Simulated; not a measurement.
## O vacancy in ZrO2, calculated

Level of theory: PBEsol, collinear spin, scalar-relativistic; plane waves to 420 eV (PAW set soft_2), k-mesh 2×2×2 shifted by half a step.

The relaxed host crystal (Kohn–Sham gap 3.59 eV over the whole zone):

```cif
data_structure
_symmetry_space_group_name_H-M 'P 1'
_symmetry_Int_Tables_number 1
_cell_length_a 5.1282
_cell_length_b 5.2113
_cell_length_c 5.2955
_cell_angle_alpha 90.000
_cell_angle_beta 99.616
_cell_angle_gamma 90.000
_cell_volume 139.53
loop_
_atom_site_label
_atom_site_type_symbol
_atom_site_fract_x
_atom_site_fract_y
_atom_site_fract_z
_atom_site_occupancy
Zr1 Zr 0.72281 0.95676 0.79061 1
Zr2 Zr 0.72281 0.54324 0.29061 1
Zr3 Zr 0.27719 0.45676 0.70939 1
Zr4 Zr 0.27719 0.04324 0.20939 1
O1 O 0.07003 0.16343 0.84125 1
O2 O 0.07003 0.33657 0.34125 1
O3 O 0.55139 0.25773 0.02034 1
O4 O 0.44861 0.75773 0.47966 1
O5 O 0.55139 0.24227 0.52034 1
O6 O 0.44861 0.74227 0.97966 1
O7 O 0.92997 0.66343 0.65875 1
O8 O 0.92997 0.83657 0.15875 1
```

Supercell of 24 atoms, rows of the matrix [[-1,0,-1],[1,1,0],[1,-1,0]] times the cell vectors; O vacancy at (0.070, 0.163, 0.841) in fractions of the cell above. Atoms are relaxed at the host's cell, from a start shaken by 0.03 Å near the defect; charged cells sit in a uniform background.

The defect was relaxed in the charges +2, +1, 0. Distances from the empty O site (Å), by shell of the perfect crystal:

| shell | perfect crystal | state A | state B | state C |
| --- | --- | --- | --- | --- |
| 2 Zr | 2.05 | 2.18 (2.17 to 2.19) | 2.05 (2.04 to 2.06) | 2.12 (2.11 to 2.14) |
| 1 Zr | 2.15 | 2.33 | 2.17 | 2.23 |
| 2 O | 2.56 (2.54 to 2.58) | 2.34 (2.18 to 2.50) | 2.51 (2.47 to 2.55) | 2.45 (2.36 to 2.55) |

| state | moment of the cell (μB) | gap of the cell on the mesh (eV) | carriers |
| --- | --- | --- | --- |
| A | 0.00 | 3.12 | none in the bands |
| B | 0.00 | 0.69 | none in the bands |
| C | 0.00 | 0.00 | level in the gap, partly filled |

On this mesh the host's own supercell has a gap of 3.87 eV.

Task: Which state has which charge?

Result: A has charge +2; B has charge 0; C has charge +1.

Task: What do these numbers say about the valence and the carriers?

Result: At charge +1 a level in the gap is left partly filled; a distortion or another spin state could split it and lower the energy.

Formation energy of the neutral defect: 6.24 eV, taking atoms from and to the elements' standard states (no corrections for gases), so it belongs to those chemical potentials alone.

Caveats: a moment set at the start was lost; at charge +1: bands were filled unevenly over the k points at some point of the run, the odd electron ends without a moment, so a state with one unpaired electron may lie lower; semilocal functionals make gaps too small, which shifts levels too; small supercell, so energies and levels can be off by tenths of an eV; one random start near the defect, so other minima are possible.

The relaxation follows the charge left at the empty oxygen site. In the neutral vacancy the Zr neighbours stay almost where they were, at 2.05 and 2.17 Å, whereas at +2 they move out to 2.18 and 2.33 Å and the nearby oxygens move in. Two electrons held in the cavity, in a state built largely from the surrounding Zr 4d orbitals, stand in for the missing anion and screen the cations from one another. Without them, the site's positive effective charge repels Zr and attracts O. The +1 geometry lies between these limits, as partial screening would suggest.

The neutral cell's small gap, together with its zero moment, suggests an electron pair in a vacancy level rather than free carriers in the conduction band. The large formation energy reflects the strength of the Zr–O bonds, and reducing conditions would lower it. Without formation energies for the charged states, the results don't show whether +1 is stable at any Fermi level or disproportionates into the neutral and +2 vacancies.

Cost: 7 of the runs behind this took 1.1 to 47 s of wall time each (median 15 s), on 8 threads of Intel Xeon Platinum 8581C (Emerald Rapids). Among them: PBEsol single point (24 atoms), 1.1 s; PBEsol cell relaxation (12 atoms), 11 s; PBEsol relaxation (3 runs, 23 atoms), 15 to 22 s each; PBEsol phonon run, 47 s. Launch command: `dft run input.yaml --threads 8 --pin off --max-ram 16384MiB --backend cpu --events-out ev --progress --plain --runs-dir out`. This isn't a like-for-like benchmark. The machines were shared with other jobs. The program was a development build.
